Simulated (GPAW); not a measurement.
# AlP (F-43m) in GPAW: dielectric tensor with PBE

Aim: the dielectric tensor of AlP with PBE.

Everything below comes from runs of GPAW 26.7.0. Logs are shortened: lines on timing, memory, paths and dates and some standing lists are left out, and cuts for length are marked. The log counts tension as positive stress, the text compression.

**Experimental background.**

From a printed reference work, textbook, for a bulk crystal of AlP: high-frequency dielectric constant 7.56.

The results are compared with them further down.

## (1) The structure

Symmetry: F-43m, No. 216, cubic system. The conventional cell has a = 5.451 Å, b = 5.451 Å, c = 5.451 Å, α = 90.00°, β = 90.00°, γ = 90.00°. P (site symmetry -43m) has 4 Al at 2.36 Å as nearest neighbours. Al (site symmetry -43m) is surrounded by 4 P at 2.36 Å.

## (2) Dielectric tensor, PBE

File run.py:

```python
import numpy as np
from ase import Atoms
from ase.dft.bandgap import bandgap
from ase.io import write
from gpaw import GPAW, PW
from gpaw.response.df import DielectricFunction

atoms = Atoms(['P', 'Al'],
              cell=[[0.0, 2.7255, 2.7255],
                    [2.7255, 0.0, 2.7255],
                    [2.7255, 2.7255, 0.0]],
              scaled_positions=[[0.75, 0.75, 0.75],
                                [0.0, 0.0, 0.0]],
              pbc=True)

calc = GPAW(mode=PW(450),
            xc='PBE',
            kpts={'size': (7, 7, 7), 'gamma': True},
            occupations={'name': 'fermi-dirac', 'width': 0.001},
            nbands=11,
            convergence={'density': 1e-06},
            maxiter=150,
            txt='gpaw.txt')
atoms.calc = calc
energy = atoms.get_potential_energy()
calc.write('gs.gpw')
write('result.traj', atoms)
print(f'Energy: {energy:.6f} eV')
print('Fermi level:', round(calc.get_fermi_level(), 4), 'eV')
print(f'Gap: {bandgap(calc)[0]:.4f} eV, direct: {bandgap(calc, direct=True)[0]:.4f} eV')

for size in [(15, 15, 15), (21, 21, 21)]:
    name = 'x'.join(str(n) for n in size)
    dense = calc.fixed_density(kpts={'size': size, 'gamma': True},
                               nbands=30, convergence={'bands': 24, 'eigenstates': 1e-7},
                               update_fermi_level=True, txt=f'dense-{name}.txt')
    dense.write(f'{name}.gpw', mode='all')
    df = DielectricFunction(f'{name}.gpw', frequencies=np.array([0.0]), hilbert=False, eta=0.001,
                            ecut=80, nbands=24, intraband=False, txt=f'df-{name}.txt')
    for xc in ['RPA', 'ALDA_X', 'Bootstrap']:
        for direction in ['x', 'y', 'z', [0, 1, 1], [1, 0, 1], [1, 1, 0]]:
            e0, e = df.get_macroscopic_dielectric_constant(xc=xc, direction=direction)
            print(f'{name} {xc} {direction}: {e0:.4f} without, {e:.4f} with local fields')
```

Potentials or basis: GPAW PAW data sets (gpaw-data 1.2.1), pw.

Started as:

```
OMP_NUM_THREADS=1 python run.py
```

gpaw.txt:

```text
__  _  _
 | _ |_)|_||  |
 |__||  | ||/\| - 26.7.0

Input parameters:
  mode=PW(ecut=450.00000000000006),
  convergence={'density': 1e-06},
  kpts=MonkhorstPack(size=(7, 7, 7), gamma=True),
  maxiter=150,
  nbands=11,
  occupations=Occupations(name='fermi-dirac', width=0.001),
  xc=XC(name='PBE')

Diagonalizing LCAO Hamiltonian
Converting LCAO to pw mode

                    P

       Al

Atoms  # Å, Bohr magnetons
|   | symbol |        x |        y |        z |    initial magnetic moments |
|---|--------|----------|----------|----------|-----------------------------|
| 0 |      P | 4.088250 | 4.088250 | 4.088250 | ( 0.0000,  0.0000,  0.0000) |
| 1 |     Al | 0.000000 | 0.000000 | 0.000000 | ( 0.0000,  0.0000,  0.0000) |

Unit cell  # Å
| periodic |        x |        y |        z |  lengths |    angles |
|----------|----------|----------|----------|----------|-----------|
|      yes | 0.000000 | 2.725500 | 2.725500 | 3.854439 | 60.000000 |
|      yes | 2.725500 | 0.000000 | 2.725500 | 3.854439 | 60.000000 |
|      yes | 2.725500 | 2.725500 | 0.000000 | 3.854439 | 60.000000 |

Number of symmetries: 24
Symmetry operations  # r_c * U_cc + t_c -> r_c
|    | kind |            matrix            |
|----|------|------------------------------|
|  0 |  E   |  1, 0, 0,  0, 1, 0,  0, 0, 1 |
|  1 |  σ   |  1, 0, 0,  0, 0, 1,  0, 1, 0 |
|  2 |  σ   |  1, 0,-1,  0, 1,-1,  0, 0,-1 |
|  3 |  C3  |  1, 0,-1,  0, 0,-1,  0, 1,-1 |
|  4 |  C3  |  1,-1, 0,  0,-1, 1,  0,-1, 0 |
|  5 |  σ   |  1,-1, 0,  0,-1, 0,  0,-1, 1 |
|  6 |  σ   |  0, 1, 0,  1, 0, 0,  0, 0, 1 |
|  7 |  C3  |  0, 1, 0,  0, 0, 1,  1, 0, 0 |
|  8 |  C2  |  0, 1,-1,  1, 0,-1,  0, 0,-1 |
|  9 |  S4  |  0, 1,-1,  0, 0,-1,  1, 0,-1 |
| 10 |  C3  |  0, 0, 1,  1, 0, 0,  0, 1, 0 |
| 11 |  σ   |  0, 0, 1,  0, 1, 0,  1, 0, 0 |
| 12 |  S4  |  0, 0,-1,  1, 0,-1,  0, 1,-1 |
| 13 |  C3  |  0, 0,-1,  0, 1,-1,  1, 0,-1 |
| 14 |  S4  |  0,-1, 1,  1,-1, 0,  0,-1, 0 |
| 15 |  C2  |  0,-1, 1,  0,-1, 0,  1,-1, 0 |
| 16 |  C3  |  0,-1, 0,  1,-1, 0,  0,-1, 1 |
| 17 |  S4  |  0,-1, 0,  0,-1, 1,  1,-1, 0 |
| 18 |  S4  | -1, 1, 0, -1, 0, 1, -1, 0, 0 |
| 19 |  C3  | -1, 1, 0, -1, 0, 0, -1, 0, 1 |
| 20 |  C3  | -1, 0, 1, -1, 1, 0, -1, 0, 0 |
| 21 |  S4  | -1, 0, 1, -1, 0, 0, -1, 1, 0 |
| 22 |  σ   | -1, 0, 0, -1, 1, 0, -1, 0, 1 |
| 23 |  C2  | -1, 0, 0, -1, 0, 1, -1, 1, 0 |

BZ-sampling:
  Number of BZ points: 343
  Number of IBZ points: 20

  Monkhorst-Pack size: [7, 7, 7]
  Monkhorst-Pack shift: [0, 0, 0]

K-points  # in reciprocal-cell coordinates
|     |                                coordinates |     weight |
|-----|--------------------------------------------|------------|
|   0 | (  0.00000000,   0.00000000,   0.00000000) | 0.00291545 |
|   1 | (  0.14285714,   0.14285714,   0.00000000) | 0.01749271 |
|   2 | (  0.14285714,   0.14285714,   0.14285714) | 0.02332362 |
|   3 | (  0.28571429,   0.14285714,   0.14285714) | 0.03498542 |
|   4 | (  0.28571429,   0.28571429,   0.00000000) | 0.01749271 |
|   5 | (  0.28571429,   0.28571429,   0.14285714) | 0.06997085 |
|   6 | (  0.28571429,   0.28571429,   0.28571429) | 0.02332362 |
|   7 | (  0.42857143,  -0.28571429,  -0.28571429) | 0.03498542 |
|   8 | (  0.42857143,   0.28571429,  -0.42857143) | 0.13994169 |
|   9 | (  0.42857143,   0.28571429,  -0.28571429) | 0.06997085 |
| ... |                                            |            |
|  19 | (  0.42857143,   0.42857143,   0.42857143) | 0.02332362 |

Plane wave coefficients: 893
Cutoff: 450.00000000000006 eV

Spin-components: 1 (collinear spins)
Bands:           11
Projectors:      10
Spin-degeneracy: 2
Datatype:        complex128

Parallelization:
  kpt:    1
  domain: 1
  band:   1

Density:
  Valence electrons: 8.0
  Components: 1
  Grid points: [20 20 20]
  Charge: 0.0  # |e|

Potential:
  Grid points: [20 20 20]

species:
  P:
    name:    Phosphorus
    Z:       15.0
    valence: 5
    core:    10
    charge:  0.0  # [|e|]
    compensation charges:
      type: gauss
      rc: 0.30  # [Å]
      lmax: 2
    cutoffs:
      filter: 1.69  # [Å]
      core: 1.81  # [Å]
    projectors
    | kind |    occ | energy [eV] | rcut [Å] |
    |------|--------|-------------|----------|
    |   3s |  2.000 |     -13.968 |    0.953 |
    |   3p |  3.000 |      -5.506 |    0.953 |
    |    s |        |      13.244 |    0.953 |
    |    p |        |      21.705 |    0.953 |
    |    d |        |       0.000 |    0.953 |

    Using partial waves for P as LCAO basis

  Al:
    name:    Aluminium
    Z:       13.0
    valence: 3
    core:    10
    charge:  0.0  # [|e|]
    compensation charges:
      type: gauss
      rc: 0.34  # [Å]
      lmax: 2
    cutoffs:
      filter: 1.91  # [Å]
      core: 2.36  # [Å]
    projectors
    | kind |    occ | energy [eV] | rcut [Å] |
    |------|--------|-------------|----------|
    |   3s |  2.000 |      -7.753 |    1.085 |
    |   3p |  1.000 |      -2.712 |    1.085 |
    |    s |        |      19.459 |    1.085 |
    |    p |        |      24.499 |    1.085 |
    |    d |        |       0.000 |    1.085 |

    Using partial waves for Al as LCAO basis

Reference energy: -15906.336924  # eV

eigensolver:
  PPCG
  Converge bands: occupied
  niter=2

density mixing:
  MSR1-Mixer
  Pratt-step length: 0.05
  Maximum mixing coefficient: 0.75
  Old densities: 10
  SVD Regularization: 0.005
  Good broyden scale: 1.0
  Trust region scale: 1.0
  Backstep threshold: 4.0
  History deletion threshold: 6.0
  Fourier metric: weight=20.0, sigma=0.015

occupation numbers:
  Fermi-Dirac:
    width: 0.0010  # eV

poisson solver:
  ecut: 3600.0000000000005  # eV

xc functional:
  name: PBE with 2 nearest neighbor stencil

convergence criteria:
- Maximum integral of absolute [dens]ity change: 1e-06 electrons / valence electron
- Maximum [total energy] change in last 3 cyles: 0.0005 eV / valence electron
- Maximum integral of absolute [eigenst]ate change: 4e-08 eV^2 / valence electron
maximum number of iterations: 150

SCF iterations
|iter     | |      energy | eigst |  dens |
|---------|-|-------------|-------|-------|
|iter:   1| |  -10.565365 | -0.23 |       |
|iter:   2| |  -10.518973 | -2.33 | -0.78 |
|iter:   3| |  -10.320684 | -1.76 | -0.81 |
|iter:   4| |  -10.322544 | -3.27 | -1.48 |
|iter:   5| |  -10.322904c| -4.37 | -2.04 |
|iter:   6| |  -10.322941c| -5.85 | -2.76 |
|iter:   7| |  -10.322942c| -7.44c| -3.69 |
|iter:   8| |  -10.322942c| -8.64c| -4.20 |
|iter:   9| |  -10.322942c| -9.11c| -5.17 |
|iter:  10| |  -10.322942c| -9.58c| -5.69 |
|iter:  11| |  -10.322942c|-10.55c| -6.78c|

Converged in 11 steps
Energy contributions relative to reference atoms: (reference = -15906.336924)

Energy contributions:
  Kinetic:          15.297566
  Coulomb:         -13.376265
  Zero:             -0.021803
  External:          0.000000
  Xc:              -12.222441
  Entropy:          -0.000000
  Spinorbit:         0.000000
  ----------------------------
  Free energy:     -10.322942
  Extrapolated:    -10.322942

dipole moment: (-6.402241, -6.402241, -6.402241)  # |e|*Ang

Fermi level: 5.592
Eigenvalues  # (at kpt = [0.000, 0.000, 0.000])
| band index |      eig [eV] | occ [0-2] |
|------------|---------------|-----------|
|          0 |        -7.238 |     2.000 |
|          1 |         4.298 |     2.000 |
|          2 |         4.298 |     2.000 |
|          3 |         4.298 |     2.000 |
|          4 |         7.641 |     0.000 |
|          5 |         8.862 |     0.000 |
|          6 |         8.862 |     0.000 |
|          7 |         8.862 |     0.000 |
|          8 |        13.110 |     0.000 |
|          9 |        13.110 |     0.000 |
|         10 |        14.650 |     0.000 |

Gap: 1.696 eV
Transition (v -> c):
  (s=0, k=0, n=3, [0.00, 0.00, 0.00]) -> (s=0, k=16, n=4, [0.43, 0.43, 0.00])
Direct/indirect transitions are different
Direct gap: 3.343 eV
Transition at: (s=0, k=0, n=3, [0.00, 0.00, 0.00])
# Writing to gs.gpw (mode='')
```

df-15x15x15.txt:

```text
FrequencyGridDescriptor(from 0.000 to 0.000 eV, 1 points)
FrequencyGridDescriptor(from 0.000 to 0.000 eV, 1 points)

Calculating chi0 body with:
    Ground state adapter containing:
    Number of spins: 1
    Number of kpoints: 3375
[... 383 lines left out ...]
1 alpha = (-0.015762749299328336+2.828679341399038e-20j)
2 alpha = (-0.015945410055160168+1.9471461909456027e-19j)
Self consistent fxc finished in 2 iterations !
Calculating Bootstrap kernel
0 alpha = (-0.017540166851236962+3.1054812068656404e-19j)
1 alpha = (-0.015762749299328336+2.1402439458228278e-19j)
2 alpha = (-0.015945410055160168+1.1304453288391767e-19j)
Self consistent fxc finished in 2 iterations !
Calculating Bootstrap kernel
0 alpha = (-0.017540166851236993+1.2432167596053013e-18j)
1 alpha = (-0.015762749299328336-3.212243229896703e-19j)
2 alpha = (-0.015945410055160168-1.2673648219525061e-19j)
Self consistent fxc finished in 2 iterations !
```

It took 3 min on 1 thread of Arm Neoverse V1, shared host; peak memory 0.78 GiB.

Results:

| Quantity | Value |
| --- | --- |
| Free energy | -10.3229 eV |
| Band gap on the k mesh | 1.70 eV, indirect (least direct gap 3.34 eV) |
| Electronic dielectric tensor (diagonal) | 7.46 |

Electronic dielectric tensor:
```
7.46 0.00 0.00
0.00 7.46 0.00
0.00 0.00 7.46
```

Caveat: the long-wavelength limit can be off by a per cent or two; an odd mesh through Γ misses points on the zone boundary, where band edges often lie.

## (3) How close it comes

Step 2. The gap isn't set beside the deposited one, since this odd mesh misses points on the zone boundary. Against the measured high-frequency dielectric constant of AlP, 7.56 (a printed reference work, textbook), the calculated 7.46 is off by -1.4 %.
